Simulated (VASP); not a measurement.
YbC2:

```xyz
3
Lattice="-1.9079 1.9079 3.2138 1.9079 -1.9079 3.2138 1.9079 1.9079 -3.2138" Properties=species:S:1:pos:R:3 pbc="T T T"
Yb    0.0000    0.0000    0.0000
C     0.0000    0.0000    2.5834
C     0.0000    0.0000    3.8442
```

The cell comes from a database or a generator and needn't be the stable form of this composition.

* Program: VASP 6.6.1
* Task: relaxation of cell and atoms
* Functional: PBE
* Potentials or basis: VASP PAW PBE potentials, release 64 (Yb, C)
* Cutoff: 600 eV
* k mesh: 7 × 7 × 7
* Occupations: fermi-dirac, width 0.05 eV
* Spin: collinear spin, ferromagnetic start
* Starting moments: [1.0, 0.0, 0.0] μB

At the start: pressure -3.6 GPa; volume 15.60 Å³/atom.

Task: Where does the relaxation end?

Result: Over 39 steps the energy falls by 37.7 meV/atom and the volume is 14.16 Å³/atom (-9.2 %); space group I4/mmm (No. 139, to 0.05 Å); moment 0.14 μB per cell.

Step by step:
```tsv
step	energy change (eV)	largest force (eV/Å)	pressure (GPa)	volume (Å³)
1	0.0000	1.6697	-3.64	46.79
2	0.2756	5.3173	-12.19	44.44
3	-0.0361	0.4955	-6.26	46.24
4	-0.1078	0.0016	0.79	42.32
5	-0.1106	0.0562	-0.33	42.87
6	-0.1106	0.0628	-0.48	42.93
7	-0.1125	0.0516	0.04	42.73
8	-0.1127	0.0779	-0.13	42.69
9	-0.1129	0.1299	0.05	42.60
10	-0.1102	0.5342	-0.98	42.51
11	-0.1130	0.0141	-0.16	42.58
12	-0.1130	0.0091	-0.18	42.58
13	-0.1130	0.0083	0.19	42.51
14	-0.1130	0.0050	-0.01	42.53
15	-0.1130	0.0053	-0.07	42.52
16	-0.1130	0.0068	-0.09	42.52
17	-0.1130	0.0072	0.14	42.51
18	-0.1130	0.0074	-0.25	42.52
19	-0.1130	0.0694	0.20	42.45
20	-0.1130	0.0162	-0.04	42.50
21	-0.1130	0.0195	0.00	42.49
22	-0.1130	0.0175	-0.12	42.50
23	-0.1130	0.0193	0.12	42.49
24	-0.1130	0.0180	-0.02	42.49
25	-0.1130	0.0172	-0.15	42.48
26	-0.1130	0.0163	0.02	42.48
27	-0.1130	0.0003	0.08	42.49
28	-0.1130	0.0089	-0.15	42.49
29	-0.1130	0.0029	0.26	42.49
30	-0.1130	0.0054	-0.14	42.49
31	-0.1130	0.0042	0.04	42.49
32	-0.1130	0.0133	0.07	42.50
33	-0.1130	0.0215	0.01	42.50
34	-0.1130	0.0160	-0.05	42.50
35	-0.1130	0.0136	-0.06	42.50
36	-0.1130	0.0000	-0.10	42.49
37	-0.1130	0.0215	-0.06	42.49
38	-0.1130	0.0112	0.07	42.49
39	-0.1130	0.0047	-0.04	42.49
```

Final structure:
```
CELL_PARAMETERS angstrom
-1.85137 1.85137 3.09931
1.85137 -1.85137 3.09931
1.85137 1.85137 -3.09931
ATOMIC_POSITIONS crystal
Yb 0.00000 0.00000 0.00000
C 0.39654 0.39654 0.00000
C 0.60346 0.60346 0.00000
```

Caveat: without U or exact exchange the f levels are misplaced, which can close gaps and shift moments and volumes.

The PBE cell relaxation behind this (3 atoms in its input) needed 49 min of wall time on one MPI rank of Intel Xeon 6975P-C (Granite Rapids). Command: `mpirun -np 1 vasp_std > vasp.out`. The host was shared with other jobs, which can slow a run.
